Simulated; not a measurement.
A sound run on LaBr (R-3m), volume scaled by 0.72, start moments a quarter as large (DFT, LDA, PAW with the program's default frozen-core files, scalar-relativistic):

```yaml
crystal:
  lattice:
    - [1.8517567085, 1.0691122341, 9.531553201]
    - [-1.8517567085, 1.0691122341, 9.531553201]
    - [0.0, -2.1382244682, 9.531553201]
  atoms:
    - { symbol: La, position: [0.880107, 0.880107, 0.880107], spin: -0.25 }
    - { symbol: La, position: [0.119893, 0.119893, 0.119893], spin: -0.25 }
    - { symbol: Br, position: [0.607426, 0.607426, 0.607426] }
    - { symbol: Br, position: [0.392574, 0.392574, 0.392574] }
magnetization:
  spin_polarized: true
kpoints:
  mp_grid: { grid: [8, 8, 8] }
scf:
  occupations: { method: fermi_dirac, width: 0.05 }
  lower_state_search: "off"
hamiltonian:
  xc: lda
  pseudopotentials: { kind: paw }
output:
  forces: true
  stress: true
  eigenvalues: true
```

It converged in 20 iterations. The moments died out: the run ends unmagnetised. Pressure 11.18 GPa.

The input is then changed, output keys apart:

```diff
-  mp_grid: { grid: [8, 8, 8] }
+  mp_grid: { grid: [8, 8, 8], kspacing: 0.3 }
+  max_iter: 75
```

What does the program do with it?

The input was rejected before any iteration. The fault put in on purpose is a mesh with a zero or a mesh and a spacing; the log may name another complaint first.
```
Error: invalid value for `kpoints.mp_grid.kspacing`: mutually exclusive with `grid` — set one or the other
```
